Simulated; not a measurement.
# A family in space group P3m1

Level of theory: DFT, PBE, all-electron LAPW, scalar-relativistic.

All cells have space group P3m1 and are held fixed (conventional cell and sites). Prototypes and MP cells are computed structures that needn't be known or stable phases of these compounds. Gaps are the smallest over the k mesh and a high-symmetry path; Bader charges come from PAW runs of the same cells. Semilocal functionals give too small gaps and can close them; gaps under 0.4 eV may also close off the mesh.

No spin–orbit coupling, which matters for the heavy atoms here.

SrGaGeH: a = 4.22 Å, b = 4.22 Å, c = 4.97 Å, α = 90.00°, β = 90.00°, γ = 120.00°; Sr 1a (0.000 0.000 0.000), Ga 1c (0.667 0.333 0.558), Ge 1b (0.333 0.667 0.440), H 1c (0.667 0.333 0.906); 7×7×6 mesh, smearing 0.03 eV, COD 4124013, reported
SrGaSnH: a = 4.48 Å, b = 4.48 Å, c = 5.19 Å, α = 90.00°, β = 90.00°, γ = 120.00°; Sr 1a (0.000 0.000 0.000), Ga 1c (0.667 0.333 0.601), Sn 1b (0.333 0.667 0.452), H 1c (0.667 0.333 0.937); 8×8×6 mesh, smearing 0.03 eV, COD 4124022, reported
SrAlSiH: a = 4.23 Å, b = 4.23 Å, c = 4.96 Å, α = 90.00°, β = 90.00°, γ = 120.00°; Sr 1a (0.000 0.000 0.000), Al 1c (0.667 0.333 0.460), Si 1b (0.333 0.667 0.555), H 1c (0.667 0.333 0.108); 7×7×5 mesh, smearing 0.02 eV, MP-relaxed cell mp-570485
SrGaSiH: a = 4.19 Å, b = 4.19 Å, c = 5.00 Å, α = 90.00°, β = 90.00°, γ = 120.00°; Sr 1a (0.000 0.000 0.000), Ga 1c (0.667 0.333 0.549), Si 1b (0.333 0.667 0.444), H 1c (0.667 0.333 0.903); 7×7×6 mesh, smearing 0.03 eV, COD 4124020, reported
BaAlGeH: a = 4.34 Å, b = 4.34 Å, c = 5.22 Å, α = 90.00°, β = 90.00°, γ = 120.00°; Ba 1a (0.000 0.000 0.000), Al 1c (0.667 0.333 0.539), Ge 1b (0.333 0.667 0.455), H 1c (0.667 0.333 0.870); 6×6×5 mesh, smearing 0.03 eV, COD 4302558, measured

```tsv
compound	P (GPa)	gap (eV)	Bader charges (e)
SrGaGeH	1.4	0.52	Sr +1.36, Ga +0.19, Ge -0.98, H -0.58
SrGaSnH	0.0	0.40	Sr +1.37, Ga -0.06, Sn -0.74, H -0.57
SrAlSiH	-0.1	0.64	Sr +1.37, Al +1.72, Si -2.27, H -0.82
BaAlGeH	0.9	0.84	Ba +1.22, Al +1.62, Ge -2.05, H -0.79
```

(1) Predict the row of SrGaSiH (no spin polarisation).

Answers

(1) P (GPa): 0.0, gap (eV): 0.47, Bader charges (e): Sr +1.37, Ga +0.13, Si -0.91, H -0.58.

Run times: 10 timed runs behind this (inputs of 4 atoms) needed 39 s to 3.2 min of wall time each (median 55 s), on one thread (processor not recorded). The program was a development build.
